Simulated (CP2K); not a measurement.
Crystal: CaZn2Sb2.

```
Sb Zn Ca
1.0
     4.44100    0.00000    0.00000
    -2.22050    3.84602    0.00000
     0.00000    0.00000    7.46400
Sb Zn Ca
2 2 1
Direct
  0.66667 0.33333 0.74290
  0.33333 0.66667 0.25710
  0.66667 0.33333 0.36930
  0.33333 0.66667 0.63070
  0.00000 0.00000 0.00000
```

| Property | Result |
| --- | --- |
| Program | CP2K 2026.2 |
| Task | relaxation of cell and atoms |
| Functional | LDA |
| Potentials or basis | GTH_POTENTIALS Sb GTH-PADE-q5, Zn GTH-PADE-q12, Ca GTH-PADE-q10; TZVP-MOLOPT-PBE-GTH basis |
| Density cutoff | 6123 eV |
| k mesh | 5 × 5 × 3 |
| Occupations | fermi-dirac, width 0.01 eV |
| Spin | no spin polarisation |

At the start: pressure -2.9 GPa; volume 25.50 Å³/atom.

**Question.** Where does the relaxation end?

**Answer.** Over 25 steps the energy falls by 16.0 meV/atom and the volume is 23.95 Å³/atom (-6.1 %); space group P-3m1 (No. 164, to 0.05 Å).

The path:
```tsv
step	energy change (eV)	largest force (eV/Å)	volume (Å³)
1	0.0000	0.1421	127.09
2	-0.0493	0.1537	121.35
3	-0.0505	0.1208	121.77
4	-0.0524	0.0797	122.05
5	-0.0571	0.0253	122.17
6	-0.0625	0.1116	121.63
7	-0.0666	0.1607	120.58
8	-0.0685	0.1491	119.86
9	-0.0701	0.1134	119.37
10	-0.0724	0.0578	119.01
11	-0.0753	0.0446	118.95
12	-0.0770	0.0682	119.32
13	-0.0775	0.0677	119.67
14	-0.0778	0.0610	119.84
15	-0.0781	0.0494	120.01
16	-0.0787	0.0375	120.12
17	-0.0793	0.0373	120.06
18	-0.0796	0.0370	119.89
19	-0.0798	0.0342	119.77
20	-0.0799	0.0326	119.68
21	-0.0800	0.0247	119.62
22	-0.0801	0.0137	119.65
23	-0.0802	0.0067	119.72
24	-0.0802	0.0053	119.75
25	-0.0802	0.0053	119.75
```

Final structure:
```
Sb Zn Ca
1.0
     4.39025    0.00000    0.00000
    -2.19042    3.80480    0.00000
     0.00180   -0.00111    7.16905
Sb Zn Ca
2 2 1
Direct
  0.66693 0.33308 0.74424
  0.33306 0.66692 0.25576
  0.66652 0.33347 0.36480
  0.33348 0.66653 0.63520
  0.00000 0.00000 0.00000
```

Caveat: the printed path begins after the first move; the basis of atomic orbitals isn't converged, which shifts pressures, moduli and gaps.

The LDA cell relaxation behind this (5 atoms in its input) took 26 min on 2 threads of Arm Neoverse N1. Command: `OMP_NUM_THREADS=2 cp2k.psmp -i cazn2sb2_vcrelax.inp -o cazn2sb2_vcrelax.out`. The host was shared with other jobs, which can slow a run.
